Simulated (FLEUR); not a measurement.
HgTe (Coloradoite): equation of state with r2SCAN

HgTe (Coloradoite):

```
Hg Te
1.0
     0.00000    3.21450    3.21450
     3.21450    0.00000    3.21450
     3.21450    3.21450    0.00000
Hg Te
1 1
Direct
  0.00000 0.00000 0.00000
  0.75000 0.75000 0.75000
```

| Item | Value |
| --- | --- |
| Program | FLEUR MaX-R8.1 (later development tree) |
| Task | equation of state |
| Functional | r2SCAN |
| Potentials or basis | all-electron |
| Basis | FLAPW |
| Kmax | 4.26 1/bohr |
| k mesh | 7 × 7 × 7 |
| Occupations | fermi-dirac, width 0.05 eV |
| Spin | no spin polarisation |
| Gmax | 13.2 1/bohr |
| Muffin-tin radii | Hg 2.3, Te 2.43 bohr |
| lmax | Hg 9, Te 10 |
| lnonsphr | Hg 9, Te 10 |
| Local orbitals a species | Hg 5, Te 6 |

```yaml
Equilibrium_volume: "35.52 Å³/atom (rough: see the caveat)"
Bulk_modulus: 43 GPa (rough)
```

Energy against volume, from the lowest point:
```
volume (Å³/atom)  energy (meV/atom)
          31.223              85.67
          31.887              58.91
          33.215              21.94
          34.544               3.28
          35.208               0.00
```

Caveat: the minimum lies near or beyond the end of the volumes run; the meta-GGA is that of a development version, with a GGA for the radial functions and cores and without core tails. Spin-orbit coupling is left out, which matters for the levels of Hg, Te.
